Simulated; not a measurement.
# MoSe2: the cost of one run

Method: DFT PBE+D3(BJ), scalar-relativistic, plane waves, PAW.

5 further runs of the same task are left out: 1 that didn't finish, 4 set aside as unsound or not needed.

**1. The starting structure**

Symmetry: P6_3/mmc, No. 194, hexagonal system. The conventional cell has a = 3.497 Å, b = 3.497 Å, c = 13.702 Å, α = 90.00°, β = 90.00°, γ = 120.00°. Around Te (site symmetry 3m) lie 3 Mo at 2.72 Å. Mo (site symmetry -6m2) is surrounded by 6 Te at 2.72 Å.

As a file:

```
CELL_PARAMETERS angstrom
3.49697 0.00000 0.00000
-1.74849 3.02847 0.00000
0.00000 0.00000 13.70230
ATOMIC_POSITIONS crystal
Te 0.33333 0.66667 0.11736
Te 0.66667 0.33333 0.61743
Te 0.66667 0.33333 0.88264
Te 0.33333 0.66667 0.38257
Mo 0.33333 0.66667 0.75003
Mo 0.66667 0.33333 0.24997
```

It goes back to an entry of the Materials Project, which need not be the stable form.

It is the result of an earlier relaxation at this level (volume 24.19 Å³/atom; gap on the mesh: 0.65 eV).

**2. The substitution Te → Se**

The start of MoSe2: fractional positions of relaxed Te2Mo, cell scaled by 0.943, a guess from tabulated radii. Atoms that may carry a moment start with parallel spins.

**3. Quick check of gap, pressure and forces (MoSe2)**

input.yaml reads:

```yaml
crystal:
  lattice:
    - [3.2960769993, 0.0, 0.0]
    - [-1.6480384996, 2.8544864142, 0.0]
    - [0.0, 0.0, 12.9151237822]
  atoms:
    - { symbol: Se, position: [0.3333333333, 0.6666666667, 0.1173612646] }
    - { symbol: Se, position: [0.6666666667, 0.3333333333, 0.617429195] }
    - { symbol: Se, position: [0.6666666667, 0.3333333333, 0.8826387354] }
    - { symbol: Se, position: [0.3333333333, 0.6666666667, 0.382570805] }
    - { symbol: Mo, position: [0.3333333333, 0.6666666667, 0.7500342659], spin: 1.0 }
    - { symbol: Mo, position: [0.6666666667, 0.3333333333, 0.2499657341], spin: 1.0 }
basis:
  ecutwfc: 420
kpoints:
  mp_grid: { grid: [6, 6, 2] }
hamiltonian:
  xc: pbe
  dispersion: d3bj
scf:
  occupations: { method: gaussian, width: 0.1 }
  lower_state_search: "off"
output:
  forces: true
  stress: true
  eigenvalues: true
  populations: true
magnetization:
  spin_polarized: true
```

Run with:

```console
> dft run input.yaml --threads 1 --pin off --max-ram 2560MiB --backend cpu --events-out ev --progress --plain --runs-dir out
```

**Question.** How long does this run take on 1 thread of Intel Xeon Platinum 8488C (Sapphire Rapids), shared host, and how much memory does it need?

About 13 s, with a peak of 0.54 GiB.
